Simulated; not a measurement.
# C: the effect of functional

Crystal: C.

```
C
1.0
     2.15531   -1.24445    0.00000
     2.15531    1.24445    0.00000
    -1.39722    0.00000    3.54893
C
2
Direct
  0.16664 0.16664 0.99991
  0.83336 0.83336 0.00009
```

This is a stacking variant of graphite.

The cell isn't the ideal one: volume scaled by 1.04.

Alike in all runs:

```yaml
Program: an electronic-structure code
Task: single point
Potentials_or_basis: all-electron LAPW, scalar-relativistic
Basis_error_allowed: 0.001 eV/atom
k_mesh: 13 × 13 × 8
Occupations: fermi-dirac, width 0.05 eV
Spin: no spin polarisation
```

Task: One run gave: gap on the mesh 0.90 eV; pressure -9.1 GPa. Which functional did it use?
A. r2SCAN
B. LDA
C. PBEsol

Result: C.

| functional | cutoff | gap on the mesh (eV) | pressure (GPa) |
| --- | --- | --- | --- |
| LDA | 519 eV (chosen from the basis error) | 0.89 | -13.7 |
| PBEsol | 515 eV (chosen from the basis error) | 0.90 | -9.1 |
| r2SCAN | 515 eV (chosen from the basis error) | 0.98 | -10.4 |

Caveats: an odd mesh through Γ misses points on the zone boundary, where band edges often lie; this functional lacks dispersion, which binds the layers, so the pressure and a relaxed spacing across them are unreliable (some runs).

Wall time of the runs with 2 atoms in the input: PBEsol single point, 71 s; r2SCAN single point, 74 s; LDA single point, 77 s. They ran on one thread of Intel Xeon at 2.5 GHz (Skylake/Cascade Lake). Each time covers all that its run computed. The hosts were shared, so the times are rough. The program was a development build.
